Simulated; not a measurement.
AlIr:

```
Ir Al
1.0
     2.99455    0.00000    0.00000
     0.00000    2.99455    0.00000
     0.00000    0.00000    2.99455
Ir Al
1 1
Direct
  0.50000 0.50000 0.50000
  0.00000 0.00000 0.00000
```

The cell comes from a database or a generator and needn't be the stable form of this composition.

Base run:

| Item | Value |
| --- | --- |
| Program | unnamed code |
| Functional | r2SCAN |
| Potentials or basis | built-in PAW |
| Cutoff | 500 eV (not typed: the program's choice for these potentials) |
| k mesh | 5 × 5 × 5 |
| Occupations | fermi-dirac, width 0.05 eV |
| Spin | no spin polarisation |

Its results: band gap on the k mesh 1.24 eV, indirect (least direct gap 2.05 eV); pressure -1.3 GPa.

Q: The run is repeated on the same cell with these changes: functional from r2SCAN to LDA; cutoff from 500 eV (not typed: the program's choice for these potentials) to 420 eV (not typed: the program's choice for these potentials). What comes out?

A: Band gap on the k mesh 1.09 eV, indirect (least direct gap 1.75 eV); pressure -7.1 GPa.

r2SCAN gives the wider gap, since meta-GGAs in the generalised Kohn-Sham scheme recover part of the derivative discontinuity.

Caveats: odd divisions of the mesh miss points on the zone boundary, where band edges often lie, so the gap on the mesh can be too wide; spin-orbit coupling is left out, which moves the levels of the heavy elements; the PAW data sets come from PBE, with cores solved anew for the run's functional, which leaves a small shift of forces and pressure; the density of states is complete only up to the lowest level of the last band computed.

A k mesh can miss the band edges.

Time and hardware: of two timed runs behind this (inputs of 2 atoms), the shorter took 0.31 s of wall time and the longer 0.58 s, on 2 threads of AMD EPYC 9R45 (Zen 5). Launch command: `dft run input.yaml --threads 2 --pin off --max-ram 5632MiB --backend cpu --events-out ev --progress --plain --runs-dir out`. The hosts were shared, so the times are rough. The program was a development build.
